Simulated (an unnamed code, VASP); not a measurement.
## Two plane-wave programs on CaF2 (Fluorite)

```
Ca F
1.0
     0.00000    2.73100    2.73100
     2.73100    0.00000    2.73100
     2.73100    2.73100    0.00000
Ca F
1 2
Direct
  0.00000 0.00000 0.00000
  0.75000 0.75000 0.75000
  0.25000 0.25000 0.25000
```

Alike in both runs: functional PBE; k mesh 8 × 8 × 8; occupations gaussian, width 0.02 eV; no spin polarisation.

```csv
,VASP,unnamed code
version,VASP 6.6.1,unnamed code
potentials or method,"VASP PAW PBE potentials, release 64 (Ca_sv, F)",unnamed-code PAW
plane-wave cutoff (eV),520,420
valence electrons in the cell,24,24
task,optical spectrum,single point
```

```csv
,VASP,unnamed code,unnamed code less VASP
gap on the k mesh at the Fermi level (eV),7.28,7.30,+0.023
least direct gap on the mesh (eV),7.53,7.56,+0.021
pressure (GPa),2.5,2.2,-0.27
```

The functional is the same, so the differences come from potentials, cutoffs and numerics.

Caveats: spectra need much finer meshes, so this one isn't converged (VASP); independent-particle spectra lack excitons (VASP); the pressure holds a Pulay correction of +0.6 GPa for the finite cutoff (unnamed code). A k mesh can miss the band edges. PBE gaps usually lie below the measured ones, often by a third to a half.

Run times:

|  | VASP | unnamed code |
| --- | --- | --- |
| wall time | not given | 0.58 s |
| run on | 1 core | 2 threads |
| processor | Intel Xeon Platinum 8259CL (Skylake/Cascade Lake) | Arm Neoverse V2 |
| launch command | `mpirun -np 1 vasp_std > vasp.out` | `dft run input.yaml --threads 2 --pin off --max-ram 5632MiB --backend cpu --events-out ev --progress --plain --runs-dir out` |

Each run was timed once on a shared host, so it is rough. A run may also have computed things that aren't shown. The unnamed code was a development build.
